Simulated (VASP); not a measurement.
NbC (Niobocarbide) under changes of volume

One of the cells (11.381 Å³/atom); the others are scaled copies at fixed shape and fractional positions:

```
CELL_PARAMETERS angstrom
0.00000 2.24935 2.24935
2.24935 0.00000 2.24935
2.24935 2.24935 0.00000
ATOMIC_POSITIONS crystal
Nb 0.00000 0.00000 0.00000
C 0.50000 0.50000 0.50000
```

| Item | Value |
| --- | --- |
| Program | VASP 6.6.1 |
| Functional | PBE |
| Potentials or basis | VASP PAW PBE potentials, release 64 (Nb_sv, C) |
| Cutoff | 520 eV |
| k mesh | 10 × 10 × 10 |
| Occupations | fermi-dirac, width 0.05 eV |
| Spin | no spin polarisation |

```tsv
volume (Å³/atom)	energy over the lowest point (meV/atom)	pressure (GPa)
10.488	55.08	24.7
10.711	26.26	16.6
10.934	8.14	9.3
11.381	0.00	-3.2
11.604	?	?
11.827	23.40	-13.4
```

**Question.** What does the run at 11.604 Å³/atom give?

**Answer.** Energy over the lowest point 8.16 meV/atom; pressure -8.6 GPa.

Worked out: A Birch-Murnaghan fit of order 3 (a polynomial in V^(-2/3)) to the other rows has its minimum at 11.26 Å³/atom with B0 = V·E''(V) = 301 GPa and B' = 4.2. It gives 8.16 meV/atom at 11.604 Å³/atom, against the run's 8.16, and -dE/dV = -8.5 GPa, against -8.6.

Energies are extrapolated to zero smearing.

Timing: 6 timed runs behind this (PBE equation of state; inputs of 2 atoms) took 11 to 17 s of wall time each (median 13 s), on one MPI rank of Intel Xeon Platinum 8488C (Sapphire Rapids). Launch command: `mpirun -np 1 vasp_std > vasp.out`. The hosts were shared, so the times are rough.
